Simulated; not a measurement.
# LuRu3B2

Method: PBE with spin–orbit coupling; two-component spinors; PAW, 420 eV, Γ-centred 6×6×10 mesh, 0.05 eV Gaussian smearing; PAW files: the program's generated set soft_2.

```cif
data_structure
_symmetry_space_group_name_H-M 'P 1'
_symmetry_Int_Tables_number 1
_cell_length_a 5.4712
_cell_length_b 5.4712
_cell_length_c 3.0184
_cell_angle_alpha 90.000
_cell_angle_beta 90.000
_cell_angle_gamma 120.000
_cell_volume 78.25
loop_
_atom_site_label
_atom_site_type_symbol
_atom_site_fract_x
_atom_site_fract_y
_atom_site_fract_z
_atom_site_occupancy
Lu1 Lu 0.00000 0.00000 0.00000 1
B1 B 0.33333 0.66667 0.00000 1
B2 B 0.66667 0.33333 0.00000 1
Ru1 Ru 0.50000 0.00000 0.50000 1
Ru2 Ru 0.50000 0.50000 0.50000 1
Ru3 Ru 0.00000 0.50000 0.50000 1
```

The chain of runs began from a cell as deposited in COD, expanded in volume.

Task: Which orbitals carry the states at the Fermi level, and how many states are there?

Result: Within 0.1 eV of it: Ru 4d 86 % (shares among the projected shells). The density of states at the Fermi level is about 3.7 states/eV per cell, averaged over 0.3 eV.

Density of states (tetrahedra, averaged over 0.5 eV; states/eV per cell of 6 atoms; energy in eV from the Fermi level; projections on Löwdin-orthogonalised atomic orbitals, summed over sites):

```tsv
E	total	Ru 4d	B 2p	Lu 4f j=7/2	Lu 5d	Lu 4f j=5/2
-7.60	2.1	0.7	0.1	0.0	0.1	0.0
-7.10	0.8	0.2	0.1	0.0	0.0	0.0
-6.60	0.2	0.1	0.0	0.0	0.0	0.0
-6.10	0.6	0.3	0.2	0.0	0.0	0.0
-5.60	1.6	0.7	0.5	0.0	0.1	0.1
-5.10	15.8	2.2	1.2	0.0	0.2	11.6
-4.60	4.5	2.5	1.2	0.0	0.1	0.2
-4.10	5.7	3.5	1.2	0.4	0.2	0.0
-3.60	20.4	3.8	1.1	14.7	0.3	0.0
-3.10	5.8	3.7	0.8	0.6	0.4	0.0
-2.60	5.4	3.9	0.8	0.1	0.3	0.0
-2.10	4.6	3.3	0.6	0.0	0.3	0.0
-1.60	4.0	2.9	0.3	0.0	0.4	0.0
-1.10	7.3	5.8	0.4	0.0	0.7	0.0
-0.60	6.7	5.4	0.4	0.0	0.6	0.0
-0.10	4.5	3.8	0.3	0.0	0.2	0.0
0.40	2.8	2.0	0.2	0.0	0.4	0.0
0.90	1.7	0.7	0.2	0.0	0.6	0.0
1.40	2.8	1.5	0.4	0.0	0.6	0.0
1.90	2.3	1.2	0.4	0.0	0.5	0.0
2.40	3.3	1.7	0.6	0.0	0.8	0.0
2.90	4.6	2.0	1.0	0.0	1.2	0.0
3.40	3.4	1.2	0.9	0.0	1.0	0.0
3.90	1.8	0.3	0.5	0.0	0.8	0.0
4.40	1.2	0.2	0.3	0.0	0.6	0.0
4.90	3.6	0.5	0.9	0.0	1.8	0.0
5.40	4.5	0.7	0.9	0.0	2.4	0.0
5.90	3.7	0.5	0.7	0.0	1.7	0.0
```

With 79 valence electrons in the calculation's cell and no magnetic order, the Kramers pairs of bands, two electrons each, can't all be full or empty: band theory demands a metal. (Only strong correlation, outside this picture, could make a Mott insulator of it.)

Cost: the run behind this (6 atoms in its input, 2 SCF iterations) took 3.7 min (wall time) on 4 threads of Arm Neoverse V1, with a peak memory of 1.8 GiB. The command was `dft run input.yaml --threads 4 --pin off --max-ram 8192MiB --backend cpu --events-out ev --progress --plain --runs-dir out`. The host was shared, so the time is rough. The program was a development build.
